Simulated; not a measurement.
# GaAs (Imm2): further runs, part 2 of 2

### 5 Single point, r2SCAN0

Contents of input:

```
crystal:
  lattice:
    - [-2.47805, 2.631704, 1.484833]
    - [2.47805, -2.631704, 1.484833]
    - [2.47805, 2.631704, -1.484833]
  atoms:
    - { symbol: As, position: [0.952416, 0.952416, 0.0] }
    - { symbol: Ga, position: [0.602063, 0.102063, 0.5] }
hamiltonian:
  xc: r2scan0
  pseudopotentials: { kind: paw }
kpoints:
  mp_grid: { grid: [5, 5, 5] }
scf:
  occupations: { method: fermi_dirac, width: 0.05 }
output:
  forces: true
  stress: true
  eigenvalues: true
```

Potentials or basis: built-in PAW.

Log:

```text
Warning: output.stress: scf.convergence.dr2_threshold = 1e-7 eV (the SCF's general default) is looser than the 2e-10 eV advised for a printed stress (1e-10 eV for each atom of the cell: 2). What an SCF threshold leaves in a stress goes as its square root, and in the free energy as the threshold itself, and one threshold admits the most on a small cell: of the crystals measured, under no hybrid functional and no lock of the moments, on runs that ended without the residual-converged pass, on stresses that held no estimate of that error, the worst erred by over 100 MPa in a component at 1e-7 eV an atom and by under 5 at 1e-10. Set scf.convergence.dr2_threshold to 2e-10 eV or tighter. The threshold is an SCF's pass mark: one that does not reach it within its budget of iterations ends unconverged, or closes short of it on a stop that the run arms, and scf.convergence.dr2_threshold's page says what that costs each kind of run
Warning: output.stress: scf.exx.energy_threshold = 1e-6 eV is looser than the 2e-8 eV advised for a stress under a hybrid functional (1e-8 eV for each atom of the cell: 2). Every SCF of the exchange loop can meet its threshold on dr2 while the loop round them stops early: no threshold on dr2 bounds what that leaves in the stress. Set scf.exx.energy_threshold to 2e-8 eV or tighter. The threshold is the loop's pass mark: a loop that does not reach it within its budget of cycles ends unconverged, and scf.exx.energy_threshold's page has the law
GPUs: using 1 of 1 available (devices: 1).
Engine: dft, x86_64-unknown-linux-gnu
Pseudopotentials: kind: paw
Pseudopotential: As, paw, valence charge 15, recommended cutoff 500 eV (meta_gga), As.paw
Pseudopotential: Ga, paw, valence charge 13, recommended cutoff 500 eV (meta_gga), Ga.paw
Functional definition: r2SCAN0
  parameter a = 0.25
  parameter k0 = 0.174
  parameter k1 = 0.065
  parameter a1 = 4.9479
  exchange = (1 - a)*r2scan_x(k0 = k0, k1 = k1, a1 = a1) + a*exact_x
  correlation = r2scan_c
device memory: the entry about to start is reckoned to put 0.8 GiB on a device that reports 75.6 GiB free (of which the cap on the GPU budget leaves the run 18.0 GiB)
GPU FFT provider: cuFFT
GPU libraries: cuBLAS 13.8.2, cuFFT 12.4.0, cuSOLVER 12.3.4
Crystal: 2 atoms, lattice volume = 38.733 Å³
Basis set: ecut = 500 eV, 969 PW (Γ), exchange–correlation on 120×120×120 points (64 copies of the dense FFT grid, shifted against one another)
Bands: 18, of which v1, the nominal top of the filled ones, is band 14 counted from 1 (13 counted from 0)
Symmetry: 4 space group operations
Space group: Imm2 (ITA 44), of the structure as read, at distance tolerance 3.4e-5 Å
k-points: 27 of 125 (time reversal used)
Non-local potential: As, projectors of the file, l = 0: 2, l = 1: 2, l = 2: 3, l = 3: 1
Non-local potential: Ga, projectors of the file, l = 0: 2, l = 1: 2, l = 2: 3, l = 3: 1
PAW form: soft (Blöchl's): semilocal exchange-correlation on the pseudo side does not see the compensation charge
PAW frozen core: As, regenerated for the run's functional, and the local potential with it (the file was generated under x = pbe(κ = 0.804, μ = 0.2195149727645171), c = pbe(β = 0.06672455060314922))
PAW frozen core: Ga, regenerated for the run's functional, and the local potential with it (the file was generated under x = pbe(κ = 0.804, μ = 0.2195149727645171), c = pbe(β = 0.06672455060314922))
PAW one-centre angular grid: As, 590 points (default); XC on 160 Gauss nodes
PAW one-centre angular grid: Ga, 590 points (default); XC on 160 Gauss nodes
Initial density: superposition of atomic densities (neutral atoms: chi_scale 0, normalization atom), corrected by the library's trained network
Initial wavefunctions: pseudopotential atomic-orbital guess
GPU buffer pool allocated for 27000 grid points (all kernels)
GPU transforms: local potential and band sums: pruned to the plane-wave sphere, on 30×30×30
Functional: x = r2scan, c = r2scan; τ floored in thin density (d = 2e-4 eV/Å³), warm-up for x = 0.75 r2scan + 0.25 exact, c = r2scan; τ floored in thin density (d = 2e-4 eV/Å³)
SCF iter   1: F=—  HF=-8654.591226 eV  |F-HF|=—  |Δ(HF+E_count)|=         —  Δρ=8.49e-3  dr2=1.34e-2  dr2_τ=1.35e-3  ethr=1.77e-3  ⟨swp⟩=6.1  Hψ=1937  notcnv=0
preconditioner: auto → Kerker (q_TF=auto, 2.585 Å⁻¹)  [metal: Δε(μ)=0.033 eV  Ē_g=15.956 eV  σ=0.050 eV  W_gap=0.16  n_scr=16 (ndim 8)  ℏωp=25.3 eV  f_vac=0.000  D(μ)=1.74/eV (n_scr^D=16)]
SCF iter   2: F=—  HF=-8654.609647 eV  |F-HF|=—  |Δ(HF+E_count)|=   1.84e-2  Δρ=3.28e-3  dr2=4.50e-3  dr2_τ=3.86e-5  ethr=4.79e-5  ⟨swp⟩=4.0  Hψ=1598  notcnv=0
[... 69 lines left out ...]
SCF 4 converged in 13 iterations: F = -8652.475090 eV  dr2 = 2.61e-12
  Residual-converged pass: ⟨swp⟩=4.0  Hψ=1482  notcnv=0  max |occ|·‖R‖ = 1.0e-8 eV (tolerance 1.0e-8 eV)  dr2=2.56e-12  dr2_τ=3.56e-14  dr2_onsite=2.05e-12  max |Δocc| = 1.5e-14
hybrid outer 3: dexx = +5.478e-4 eV, tail = 4.52e-7 eV, Δε = 1.14e-1 eV (about 3.65e-3 eV left of the loop's levels), ΔF = 6.27e-3 eV/Å (tail 1.34e-3)
GPU FFT provider: cuFFT
GPU libraries: cuBLAS 13.8.2, cuFFT 12.4.0, cuSOLVER 12.3.4
GPU buffer pool allocated for 27000 grid points (all kernels)
GPU transforms: local potential and band sums: pruned to the plane-wave sphere, on 30×30×30
Exchange kernel: α = 0.2500, full range, Wigner–Seitz truncation, v(0) = 9807.2373 eV·Å³, q-mesh 5×5×5, nearest image of the exchange supercell L = 14.85 Å, pair-density grid 18×18×18, without the augmentation charges, whose exchange is taken in its separable form by FFT convolution over the k-point mesh (sized by the pseudopotential files, 20×30×27 at the most), smooth part of the exact exchange by density-matrix convolution in up to 2.52 GiB of GPU memory as planned if the GPU has room (build and FFT work areas not counted)
Frozen-core exchange: fock
SCF iter   1: F=—  HF=-8652.475098 eV  |F-HF|=—  |Δ(HF+E_count)|=         —  Δρ=3.87e-6  dr2=7.92e-9  dr2_τ=4.05e-11  ethr=7.22e-9  ⟨swp⟩=2.5  Hψ=993  notcnv=0
preconditioner: auto → none  [insulator: Δε(μ)=0.421 eV  Ē_g=18.909 eV  σ=0.050 eV  W_gap=0.52  n_scr=16 (ndim 8)  ℏωp=25.3 eV  f_vac=0.000  D(μ)=0.34/eV (n_scr^D=0)]
SCF iter   2: F=—  HF=-8652.475098 eV  |F-HF|=—  |Δ(HF+E_count)|=   1.47e-8  Δρ=2.09e-6  dr2=1.67e-9  dr2_τ=7.84e-12  ethr=1.97e-11  ⟨swp⟩=4.0  Hψ=1604  notcnv=0
SCF iter   3: F=-8652.475098 eV  HF=-8652.475098 eV  |F-HF|=5.46e-11  |Δ(HF+E_count)|=  2.84e-10  Δρ=7.63e-7  dr2=1.63e-10  dr2_τ=6.50e-13  ethr=5.41e-12  ⟨swp⟩=3.0  Hψ=918  notcnv=0
SCF 5 converged in 3 iterations: F = -8652.475098 eV  dr2 = 1.63e-10
  Residual-converged pass: ⟨swp⟩=3.6  Hψ=1269  notcnv=0  max |occ|·‖R‖ = 2.7e-7 eV (tolerance 2.7e-7 eV)  dr2=1.59e-10  dr2_τ=9.72e-13  dr2_onsite=2.51e-11  max |Δocc| = 1.8e-13
hybrid outer 4: dexx = +1.604e-8 eV, tail = 4.68e-10 eV, Δε = 1.55e-3 eV (about 1.47e-4 eV left of the loop's levels), ΔF = 1.23e-3 eV/Å (tail 9.94e-5)
hybrid SCF converged: 4 outer / 28 inner (+9 warm-up), last move |dexx| = 1.60e-8 eV, tail = 4.68e-10 eV
Stability not checked: this state was not tested for a lower state beside it, because the functional holds exact exchange (a hybrid, or Hartree-Fock), whose exchange loop this test does not read (fock_operator; see scf.lower_state_search)
Free energy (F): -8652.475098 eV
Frozen-core exchange: fock
Harris-Foulkes:  -8652.475098 eV  (|F-HF|=5.46e-11)
Internal energy: -8652.472455 eV  (E = F + TS)
E sigma→0 (E₀):  -8652.473776 eV
Entropy (-TS):   -0.002643 eV (-1.321 meV/atom)
Fermi energy:    10.575722 eV
--- Per-component energies (eV) ---
  E_band       = -353.862409
  E_kinetic    = 214.712345
  E_local      = -3350.186340  (includes V_loc(G=0)·N_el)
  E_nonlocal   = -243.363825
  E_hartree    = 1724.632844
  E_xc         = -105.408691
  E_vxc        = -108.972803  (∫ρ·V_xc dr)
  E_exx        = -120.385388  (= α·E_x^exact, valence–valence)
  E_paw        = -3758.858481  (= ΣΔE_a)
  E_vpaw       = -79.445782  (= ΣTr[D̂ρ^β])
  E_aug_tail   = -0.000048  (compensation charges beyond the density's cutoff)
  E_vtau       = 4.899297  (kinetic-family band-sum trace: ∫τ·v_τ [+ j·A + Jᵃ·Aᵃ] dr)
  E_ewald      = -3011.483541
  E_core_change = -2.131331  (= ΣΔE_core)
  E_smearing   = -0.002643  (= −TS)
  E_closure    = 0.000001  (closes the sum)
  Σ components = -8652.475098   (vs F -8652.475098, Δ=0.00e0)
--- Forces (eV/Å), atoms counted from 1 ---
  atom   1  As     0.00000000    -0.00000000    -0.04262374
  atom   2  Ga     0.00000000     0.00000000     0.04263451
  max |Σ_I F_I| component: 1.08e-5 eV/Å
--- Stress (GPa, compression-positive) ---
       -8.698126       0.000000      -0.000000
        0.000000     -10.139985      -0.000000
       -0.000000      -0.000000       3.255352
  P = ⅓ Tr σ = -5.1943 GPa (-51.943 kbar)
--- Band table (eV; the first three rows and the last of 27) ---
  k-point 0: bands = ["-30.1063", "-30.0723", "-30.0529", "-30.0391", "-30.0290", "-8.5136", "-8.3654", "-8.3540", "-8.3367", "-8.3129", "-5.4286", "7.1942", "7.3108", "7.7281", "15.4311", "15.9665", "19.5902", "20.6973"]
  k-point 1: bands = ["-30.1064", "-30.0721", "-30.0527", "-30.0393", "-30.0284", "-8.5099", "-8.3760", "-8.3469", "-8.3360", "-8.3108", "-5.0051", "3.4509", "7.9972", "10.8632", "15.5033", "16.8547", "17.6386", "19.0868"]
  k-point 2: bands = ["-30.1065", "-30.0718", "-30.0524", "-30.0396", "-30.0274", "-8.5054", "-8.3923", "-8.3370", "-8.3349", "-8.3062", "-3.9811", "0.5332", "9.1414", "12.9651", "13.7983", "15.2998", "15.9438", "20.2827"]
  k-point 26: bands = ["-30.1066", "-30.0714", "-30.0520", "-30.0404", "-30.0260", "-8.5159", "-8.4776", "-8.3283", "-8.3082", "-8.3028", "-2.6318", "1.8968", "3.6541", "6.2094", "14.2482", "18.0809", "21.8589", "22.2892"]
```

Wall time 19 s (1 × NVIDIA H100 80GB HBM3 with 2 threads of AMD EPYC 7R13 (Zen 3), shared host); peak memory 2.3 GiB.

Results:

| Property | Result |
| --- | --- |
| Free energy | -8652.4751 eV |
| Pressure | -5.2 GPa |
| Largest force | 0.043 eV/Å |
| Band gap on the k mesh | none (metal or under the smearing width) |

Forces on the atoms (eV/Å):
```
As   0.000  0.000 -0.043
Ga   0.000  0.000  0.043
```

Stress tensor (GPa, compression positive):
```
 -8.70   0.00   0.00
  0.00 -10.14   0.00
  0.00   0.00   3.26
```

Caveat: the k mesh is coarse (spacing up to 0.49 Å⁻¹), so the values aren't converged, least of all with exact exchange; the PAW data sets come from PBE, with cores solved anew for the run's functional, which leaves a small shift of forces and pressure; the thresholds are loose for stress.

### 6 Single point, r2SCANh

Edit input of step 5 so:

```diff
@@ -9,3 +9,3 @@
 hamiltonian:
-  xc: r2scan0
+  xc: r2scanh
   pseudopotentials: { kind: paw }
```

Potentials or basis: built-in PAW.

Run time: 14 s. Hardware: 1 × NVIDIA H100 80GB HBM3 with 2 threads of AMD EPYC 7R13 (Zen 3), shared host; peak memory 2.3 GiB.

Results (log left out):

```yaml
Free_energy: -8653.7353 eV
Pressure: -3.9 GPa
Largest_force: 0.027 eV/Å
Band_gap_on_the_k_mesh: none (metal or under the smearing width)
```

Forces in eV/Å, atoms in the order of the input:
```
As   0.000  0.000 -0.027
Ga   0.000  0.000  0.027
```

Stress tensor (GPa, compression positive):
```
-7.29  0.00  0.00
 0.00 -7.81  0.00
 0.00  0.00  3.47
```

Levels at points of the mesh, in eV from the Fermi level:
| k point | band 10 | band 11 | band 12 | band 13 | band 14 | band 15 | band 16 | band 17 | band 18 |
| --- | --- | --- | --- | --- | --- | --- | --- | --- | --- |
| (0.00, 0.00, 0.00) | -16.84 | -14.82 | -3.16 | -2.81 | -2.41 | 4.60 | 4.87 | 8.44 | 9.49 |

Caveat: the k mesh is coarse (spacing up to 0.49 Å⁻¹), so the values aren't converged, least of all with exact exchange; the PAW data sets come from PBE, with cores solved anew for the run's functional, which leaves a small shift of forces and pressure; the thresholds are loose for stress.

### 7 Summary

```tsv
task	level	spin	cell	k mesh	cutoff (eV)	gap on the mesh (eV)	pressure (GPa)	relaxed volume (Å³/atom)	largest force (eV/Å)
single point	HSE06	SOC, no magnetisation	as given	4 × 4 × 4	420	none	-4.3	-	0.08
relaxation of cell and atoms	HSE03	off	relaxed	5 × 5 × 5	420	none	0.0	18.91	-
relaxation of cell and atoms	HSEsol	off	relaxed	5 × 5 × 5	420	none	0.0	18.13	-
single point	r2SCAN0	off	as given	5 × 5 × 5	500	none	-5.2	-	0.04
single point	r2SCANh	off	as given	5 × 5 × 5	500	none	-3.9	-	0.03
```

Alike in all rows: potentials or basis built-in PAW; smearing fermi-dirac 0.05 eV; the mesh is coarse, so values aren't converged.

Caveats: all runs use coarse meshes; the PAW data sets come from PBE, with cores solved anew for the run's functional, which leaves a small shift of forces and pressure; the thresholds are loose for stress (some runs); the plane-wave basis is chosen anew once the cell has moved, so the energies of steps on either side of that aren't comparable (some runs).

Total energies depend on the potentials used, so only differences within one code and one set of settings carry meaning.
